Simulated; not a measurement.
In2Te3:

```
CELL_PARAMETERS angstrom
2.17410 1.25522 9.78902
-2.17410 1.25522 9.78902
0.00000 -2.51043 9.78902
ATOMIC_POSITIONS crystal
Te 0.00000 0.00000 0.00000
Te 0.78551 0.78551 0.78551
Te 0.21449 0.21449 0.21449
In 0.40071 0.40071 0.40071
In 0.59929 0.59929 0.59929
```

Measurements of this composition are mostly on another form, of space group No. 44.

A run of the program on this cell left the log below. Logs are shortened: lines on timing, memory, paths and dates and some standing lists are left out, and cuts for length are marked.

```text
Warning: RAYON_NUM_THREADS=2 ignored (pool sized by the plan → 2); use --threads N
basis.fft_grid_basis auto: the FFT boxes are laid along the combinations [[1, -1, 0], [0, 1, 0], [0, -1, 1]] of the cell's own vectors, 4.348, 10.106 and 4.348 Å long. The dense box has 30×72×30 points. Along the cell's own vectors, as sized, it would have 72×72×72, 5.76 times as many. Of the 12 symmetry operations that the crystal satisfies within crystal.symmetry.tolerance (time reversal apart; of a slab, those that keep its plane) the dense box along the cell's own vectors carries 12, and the one as laid loses 8 of those. basis.fft_grid_basis: typed keeps the cell's own vectors: state it where this run's energies or levels are differenced outside the engine with another run's, or held beside a run that keeps those vectors. Those combinations have planes normal to reciprocal vector 3, as the cell's own vectors have. Each planar average written beside output.write_density, output.write_potential has a row for each plane of the box: 30. The volumetric files lie along those combinations, not along the cell's own vectors: a cube or XSF file states them, and fields.json those of NumPy files.
Engine: dft, x86_64-unknown-linux-gnu
Pseudopotentials: kind: paw
Pseudopotential: Te, paw, valence charge 16, recommended cutoff 420 eV (normal), Te.paw
Pseudopotential: In, paw, valence charge 13, recommended cutoff 420 eV (normal), In.paw
Functional definition: SPW92
  exchange = slater_x
  correlation = pw_c
Crystal: 5 atoms, lattice volume = 160.283 Å³
Basis set: ecut = 420 eV, 3171 PW (Γ), FFT grids on a1−a2, a2, −a2+a3
Bands: 45, of which v1, the nominal top of the filled ones, is band 37 counted from 1 (36 counted from 0)
Symmetry: 12 space group operations
Space group: R-3m (ITA 166), of the structure as read, at distance tolerance 5.4e-5 Å
k-points: 44 of 343
Non-local potential: Te, projectors of the file, l = 0: 2, l = 1: 2, l = 2: 2, l = 3: 2
[... 36 lines left out ...]
  E_vpaw       = -1755.939999  (= ΣTr[D̂ρ^β])
  E_aug_tail   = -0.000491  (compensation charges beyond the density's cutoff)
  E_ewald      = -7004.283407
  E_core_change = 2.605056  (= ΣΔE_core)
  E_smearing   = -0.000831  (= −TS)
  E_closure    = 0.000000  (closes the sum)
  Σ components = -31396.940761   (vs F -31396.940761, Δ=0.00e0)
--- Forces (eV/Å), atoms counted from 1 ---
  atom   1  Te     0.00000000     0.00000000     0.00000000
  atom   2  Te    -0.00000000    -0.00000000    -0.21386512
  atom   3  Te    -0.00000000     0.00000000     0.21386512
  atom   4  In     0.00000000     0.00000000     0.04781808
  atom   5  In     0.00000000    -0.00000000    -0.04781808
  max |Σ_I F_I| component: 3.47e-17 eV/Å
--- Stress (GPa, compression-positive) ---
       -3.960079       0.000000       0.000000
        0.000000      -3.960079      -0.000000
        0.000000      -0.000000      -4.148224
  P = ⅓ Tr σ = -4.0228 GPa (-40.228 kbar)
--- Band table (eV; the first three rows and the last of 44) ---
  k-point 0: bands = ["-28.4002", "-28.4002", "-28.3944", "-28.3944", "-28.3913", "-28.3646", "-28.3646", "-28.3613", "-28.3606", "-28.3595", "-28.3595", "-28.3565", "-28.3565", "-28.3552", "-28.3552", "-6.4470", "-6.4470", "-6.4395", "-6.4395", "-6.4089", "-6.4067", "-6.3832", "-6.3832", "-6.3780", "-6.3780", "-4.0088", "-3.1027", "-3.0234", "2.8283", "3.6709", "7.0770", "7.0770", "7.1778", "7.1778", "7.5592", "7.5592", "7.8240", "7.9442", "10.0220", "10.1733", "11.0841", "11.0841", "11.7377", "12.5132", "12.5132"]
  k-point 1: bands = ["-28.4002", "-28.4000", "-28.3944", "-28.3944", "-28.3912", "-28.3646", "-28.3646", "-28.3610", "-28.3609", "-28.3594", "-28.3594", "-28.3564", "-28.3562", "-28.3552", "-28.3550", "-6.4722", "-6.4573", "-6.4439", "-6.4363", "-6.4028", "-6.4011", "-6.3847", "-6.3804", "-6.3803", "-6.3752", "-3.8581", "-3.0114", "-2.8634", "2.8016", "3.6509", "5.8756", "6.1764", "6.5555", "6.5932", "7.1400", "7.5108", "8.0757", "9.0853", "9.3040", "10.9926", "11.5941", "11.6989", "11.8666", "12.4938", "13.0862"]
  k-point 2: bands = ["-28.4002", "-28.3994", "-28.3946", "-28.3944", "-28.3909", "-28.3646", "-28.3644", "-28.3615", "-28.3604", "-28.3593", "-28.3593", "-28.3563", "-28.3555", "-28.3552", "-28.3547", "-6.5243", "-6.4945", "-6.4401", "-6.4310", "-6.4000", "-6.3924", "-6.3857", "-6.3776", "-6.3707", "-6.3670", "-3.4456", "-2.7318", "-2.5520", "2.4857", "3.3259", "4.6161", "5.3277", "5.8172", "6.0521", "6.4604", "7.6073", "7.7329", "8.0340", "9.7547", "10.9134", "11.9148", "11.9735", "12.4396", "12.8080", "13.2725"]
  k-point 43: bands = ["-28.4002", "-28.4000", "-28.3945", "-28.3944", "-28.3912", "-28.3646", "-28.3646", "-28.3610", "-28.3608", "-28.3594", "-28.3594", "-28.3565", "-28.3562", "-28.3552", "-28.3550", "-6.4712", "-6.4585", "-6.4438", "-6.4365", "-6.4025", "-6.4014", "-6.3848", "-6.3803", "-6.3803", "-6.3752", "-3.6298", "-3.5571", "-2.4995", "2.3607", "4.2256", "5.7567", "6.2748", "6.6713", "6.8713", "6.8848", "7.2839", "7.6955", "9.0594", "9.7772", "10.7671", "11.4730", "11.5284", "12.2076", "12.7131", "12.9411"]
```

Problem. What input gives this log?

Solution. Single point with LDA, no spin polarisation. The files as run (others can give the same):

input.yaml
```yaml
crystal:
  lattice:
    - [2.1740986131, 1.2552164195, 9.7890239315]
    - [-2.1740986131, 1.2552164195, 9.7890239315]
    - [0.0, -2.510432839, 9.7890239315]
  atoms:
    - { symbol: Te, position: [0.0, 0.0, 0.0] }
    - { symbol: Te, position: [0.785514, 0.785514, 0.785514] }
    - { symbol: Te, position: [0.214486, 0.214486, 0.214486] }
    - { symbol: In, position: [0.400708, 0.400708, 0.400708] }
    - { symbol: In, position: [0.599292, 0.599292, 0.599292] }
hamiltonian:
  xc: lda
  pseudopotentials: { kind: paw }
kpoints:
  mp_grid: { grid: [7, 7, 7] }
scf:
  occupations: { method: gaussian, width: 0.02 }
output:
  forces: true
  stress: true
  eigenvalues: true
  write_density: true
  write_potential: true
  elf: true
  volumetric_format: npy
```

Potentials or basis: built-in PAW.
The run is started by
```sh
$ dft run input.yaml --threads 2 --pin off --max-ram 5632MiB --backend cpu --events-out ev --progress --plain --runs-dir out
```

Caveat: the PAW data sets come from PBE, with cores solved anew for the run's functional, which leaves a small shift of forces and pressure.

The LDA single point behind this (5 atoms in its input) took 10 s of wall time on 2 threads of AMD EPYC 7R32 (Zen 2), with a peak memory of 0.61 GiB. The host was shared, so the time is rough. The program was a development build.
